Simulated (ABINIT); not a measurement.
Input of an ABINIT 10.8.3 (patched build) run:

The input run.abi:

```
# Datasets: ground state, then fixed potential
ndtset 2

# Pseudopotentials
pp_dirpath "./"
pseudos "Hf_sc.hgh, Te.hgh"

# Structure
acell 3*1.0 Angstrom
rprim
     3.9924001523     0.0000000000     0.0000000000
    -1.9962000762     3.4575199540     0.0000000000
     0.0000000000     0.0000000000     7.0323627100
ntypat 2
znucl 72 52
natom 3
typat 1 2 2
xcart
     0.0000000000     0.0000000000     0.0000000000
     3.7722714342     2.1779219276    10.0028019569
    -0.0000000004     4.3558438559     3.2864375740

# Plane-wave basis
ecut 21.0

# Exchange and correlation
ixc 7

# Bands and occupations
occopt 3
tsmear 0.00183747

# SCF cycle
nstep 100

# Output
iomode 3
prtwf 0
prteig 0
prtebands 0
enunit 1
prtden1 1

# Dataset 1
kptopt1 1
ngkpt1 8 8 4
nshiftk1 1
shiftk1 0.0 0.0 0.0
nband1 16
tolvrs1 1.0e-10

# Dataset 2: bands along G-M-K-G-A-L-H-A
iscf2 -2
getden2 1
nband2 20
nbdbuf2 2
tolwfr2 1.0e-12
kptopt2 -7
ndivsm2 6
prteig2 1
prtvol2 -3
kptbounds2
     0.0000000000     0.0000000000     0.0000000000
     0.5000000000     0.0000000000     0.0000000000
     0.3333333333     0.3333333333     0.0000000000
     0.0000000000     0.0000000000     0.0000000000
     0.0000000000     0.0000000000     0.5000000000
     0.5000000000     0.0000000000     0.5000000000
     0.3333333333     0.3333333333     0.5000000000
     0.0000000000     0.0000000000     0.5000000000
```

Potentials or basis: HGH LDA semicore.

Run with:

```bash
$ abinit run.abi > log 2>&1
```

Question: Predict the largest force.

Answer: 0.211 eV/Å.

Question: What does it give for the band gap on the k mesh?

Answer: None (metal or under the smearing width).

Forces in eV/Å, atoms in the order of the input:
```
Hf   0.000  0.000  0.000
Te   0.000  0.000  0.211
Te   0.000  0.000 -0.211
```

Caveat: spin-orbit coupling is left out, which moves the levels of the heavy elements; HGH potentials are hard and often keep d shells in the core, so these values are rough.

The LDA band structure behind this (3 atoms in its input) needed 2.4 min of wall time on one thread of Arm Neoverse V1. The host was shared, so the time is rough.
